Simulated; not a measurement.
## Relaxing Te2Pd

These are results of DFT PBE, scalar-relativistic, plane waves, PAW, not measurements. (420 eV cutoff, 12×12×8 k-mesh, Gaussian smearing of 0.10 eV, no spin polarisation)

What was changed in PtSe2: Pt → Pd, Se → Te on all its sites, cell and atoms relaxed.

Command:

```bash
dft run input.yaml --threads 1 --pin off --max-ram 2560MiB --backend cpu --events-out ev --progress --plain --runs-dir out
```

Input:

```yaml
crystal:
  lattice:
    - [4.1029551542, 0.0, 0.0]
    - [-2.0514775771, 3.5532633941, 0.0]
    - [0.0, 0.0, 5.2167752091]
  atoms:
    - { symbol: Pd, position: [0.0, 0.0, 0.0] }
    - { symbol: Te, position: [0.6666666667, 0.3333333333, 0.7379458546] }
    - { symbol: Te, position: [0.3333333333, 0.6666666667, 0.2620541454] }
basis:
  ecutwfc: 420
kpoints:
  mp_grid: { grid: [12, 12, 8] }
hamiltonian:
  xc: pbe
scf:
  occupations: { method: gaussian, width: 0.1 }
output:
  forces: true
  stress: true
  eigenvalues: true
  write_density: true
  write_potential: true
  elf: true
  volumetric_format: npy
relax:
  adjacent_minimum: "off"
  f_tol: 0.01
  max_steps: 60
  cell: { stress_tol: 0.1 }
```

F is the free energy. Steps run on the plane waves of an earlier cell, but the last one, and at times one on the way, on a freshly chosen basis, so a repeated geometry can differ a little in energy.

Steps:

| step | F − F(1) (eV) | largest force component (eV/Å) | V (Å³/atom) | P (GPa) |
| --- | --- | --- | --- | --- |
| 1 | 0.0000 | 0.010 | 25.352 | -0.05 |
| 2 | 0.0000 | 0.022 | 25.237 | 0.05 |
| 3 | -0.0001 | 0.001 | 25.309 | -0.01 |
| 4 | -0.0001 | 0.001 | 25.309 | -0.01 |

Relaxed structure:

```xyz
3
Lattice="4.1023 0.0000 0.0000 -2.0511 3.5527 0.0000 0.0000 0.0000 5.2097" Properties=species:S:1:pos:R:3 pbc="T T T"
Pd    0.0000    0.0000    0.0000
Te    2.0511    1.1842    3.8416
Te    0.0000    2.3685    1.3681
```

The structure is trigonal, space group P-3m1 (No. 164). Conventional cell: a = 4.102 Å, b = 4.102 Å, c = 5.210 Å, α = 90.00°, β = 90.00°, γ = 120.00°. Pd (site symmetry -3m) has 6 Te at 2.74 Å as nearest neighbours. Around Te (site symmetry 3m) lie 3 Pd at 2.74 Å.

The run converged. It took 38 s on 1 thread of Intel(R) Xeon(R) 6975P-C (Granite Rapids) (shared host), peak memory 0.57 GiB.